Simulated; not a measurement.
Geometry optimisation: input, command and trajectory.

```yaml
crystal:
  lattice:
    - [3.626, 0.0, 0.0]
    - [0.0, 3.626, 0.0]
    - [0.0, 0.0, 8.019]
  atoms:
    - { symbol: Zr, position: [0.0, 0.5, 0.276] }
    - { symbol: Zr, position: [0.5, 0.0, 0.724] }
    - { symbol: Ge, position: [0.0, 0.0, 0.0] }
    - { symbol: Ge, position: [0.5, 0.5, 0.0] }
    - { symbol: S, position: [0.0, 0.5, 0.622] }
    - { symbol: S, position: [0.5, 0.0, 0.378] }
basis:
  ecutwfc: 420
kpoints:
  mp_grid: { grid: [10, 10, 6] }
hamiltonian:
  xc: pbesol
scf:
  occupations: { method: gaussian, width: 0.1 }
output:
  forces: true
  stress: true
  eigenvalues: true
  write_density: true
  write_potential: true
  elf: true
  volumetric_format: npy
relax:
  adjacent_minimum: "off"
  f_tol: 0.005
  max_steps: 80
  cell: { stress_tol: 0.05 }
```

```bash
dft run input.yaml --threads 2 --pin off --max-ram 5120MiB --backend cpu --events-out ev --progress --plain --runs-dir out
```

The calculation used DFT PBEsol, scalar-relativistic, plane waves, PAW.

Of 6 frames 5 are shown, positions in Å and forces in eV/Å; the SCF threshold varies from step to step. Steps run on the plane waves of an earlier cell, with a Pulay correction in the pressure. The basis is chosen afresh for the last frame, the zero of the energies, and at times for earlier ones too; energy and pressure step there, also at an unchanged geometry. The mark taken_back stands on steps that the optimiser undid.

```xyz
6
Lattice="3.6260 0.0000 0.0000 0.0000 3.6260 0.0000 0.0000 0.0000 8.0190" Properties=species:S:1:pos:R:3:forces:R:3 pbc="T T T" step=1 free_energy_over_end_meV_per_atom=2.45 pressure_GPa=-2.13
Zr    0.0000    1.8130    2.2132    0.0000    0.0000    0.0426
Zr    1.8130    0.0000    5.8058    0.0000    0.0000   -0.0426
Ge    0.0000    0.0000    0.0000    0.0000    0.0000    0.0000
Ge    1.8130    1.8130    0.0000    0.0000    0.0000    0.0000
S     0.0000    1.8130    4.9878    0.0000    0.0000   -0.1047
S     1.8130    0.0000    3.0312    0.0000    0.0000    0.1047
6
Lattice="3.5809 0.0000 0.0000 0.0000 3.5809 0.0000 0.0000 0.0000 7.9628" Properties=species:S:1:pos:R:3:forces:R:3 pbc="T T T" step=2 free_energy_over_end_meV_per_atom=2.95 pressure_GPa=2.00 taken_back
Zr    0.0000    1.7905    2.1993    0.0000    0.0000    0.0939
Zr    1.7905    0.0000    5.7635    0.0000    0.0000   -0.0939
Ge    0.0000    0.0000    0.0000    0.0000    0.0000    0.0000
Ge    1.7905    1.7905    0.0000    0.0000    0.0000    0.0000
S     0.0000    1.7905    4.9083    0.0000    0.0000    0.2952
S     1.7905    0.0000    3.0545    0.0000    0.0000   -0.2952
6
Lattice="3.6040 0.0000 0.0000 0.0000 3.6040 0.0000 0.0000 0.0000 7.9946" Properties=species:S:1:pos:R:3:forces:R:3 pbc="T T T" step=3 free_energy_over_end_meV_per_atom=0.00 pressure_GPa=-0.25
Zr    0.0000    1.8020    2.2105    0.0000    0.0000    0.0091
Zr    1.8020    0.0000    5.7841    0.0000    0.0000   -0.0091
Ge    0.0000    0.0000    0.0000    0.0000    0.0000    0.0000
Ge    1.8020    1.8020    0.0000    0.0000    0.0000    0.0000
S     0.0000    1.8020    4.9596    0.0000    0.0000   -0.0117
S     1.8020    0.0000    3.0350    0.0000    0.0000    0.0117
6
Lattice="3.6001 0.0000 0.0000 0.0000 3.6001 0.0000 0.0000 0.0000 7.9972" Properties=species:S:1:pos:R:3:forces:R:3 pbc="T T T" step=4 free_energy_over_end_meV_per_atom=-0.04 pressure_GPa=-0.01
Zr    0.0000    1.8000    2.2121    0.0000    0.0000   -0.0066
Zr    1.8000    0.0000    5.7852    0.0000    0.0000    0.0066
Ge    0.0000    0.0000    0.0000    0.0000    0.0000    0.0000
Ge    1.8000    1.8000    0.0000    0.0000    0.0000    0.0000
S     0.0000    1.8000    4.9586    0.0000    0.0000    0.0062
S     1.8000    0.0000    3.0386    0.0000    0.0000   -0.0062
6
Lattice="3.6001 0.0000 0.0000 0.0000 3.6001 0.0000 0.0000 0.0000 7.9958" Properties=species:S:1:pos:R:3:forces:R:3 pbc="T T T" step=6 free_energy_over_end_meV_per_atom=0.00 pressure_GPa=0.01
Zr    0.0000    1.8000    2.2112    0.0000    0.0000    0.0007
Zr    1.8000    0.0000    5.7847    0.0000    0.0000   -0.0007
Ge    0.0000    0.0000    0.0000    0.0000    0.0000    0.0000
Ge    1.8000    1.8000    0.0000    0.0000    0.0000    0.0000
S     0.0000    1.8000    4.9586    0.0000    0.0000   -0.0001
S     1.8000    0.0000    3.0373    0.0000    0.0000    0.0001
```

It took 76 s on 2 threads of Intel(R) Xeon(R) Platinum 8488C (Sapphire Rapids) (shared host), peak memory 0.64 GiB.